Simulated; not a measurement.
# WN2 at several levels of theory

One geometry, relaxed with PBE, and single points on it; plane waves with PAW potentials, scalar-relativistic unless the row names spin-orbit coupling. No spin polarisation. Meshes are on the primitive cell of 6 atoms. Gaps are the least over mesh and band path; pressure is positive in compression. Smearing is Gaussian, 0.02 eV.

```
W N
1.0
     2.93100    0.00000    0.00000
    -1.46550    2.53832    0.00000
     0.00000    0.00000    7.78608
W N
2 4
Direct
  0.33333 0.66667 0.75000
  0.66667 0.33333 0.25000
  0.00000 0.00000 0.90965
  0.00000 0.00000 0.09035
  0.00000 0.00000 0.40965
  0.00000 0.00000 0.59035
```

| level | cutoff (eV) | k mesh | gap (eV) | pressure (GPa) | rough cost with bands (core-min) |
| --- | --- | --- | --- | --- | --- |
| PBE | 420 | 12×12×4 | 1.24 | 0.0 | 1.7 |

Q: What do r2SCAN, PBE with spin-orbit coupling, PBEsol give on the same cell?

A:
```tsv
level	cutoff (eV)	k mesh	gap (eV)	pressure (GPa)	rough cost with bands (core-min)
r2SCAN	500	12×12×4	1.37	-5.8	2.7
PBE with spin-orbit coupling	420	12×12×4	1.06	-0.2	1.8
PBEsol	420	12×12×4	1.23	-9.3	2.1
```

Spin-orbit coupling is left out except in a row that names it, which matters for the bands of heavy elements.

Hardware for the timed runs behind this: one thread of Intel Xeon at 2.7 GHz. The hosts were shared with other jobs. The program was a development build.
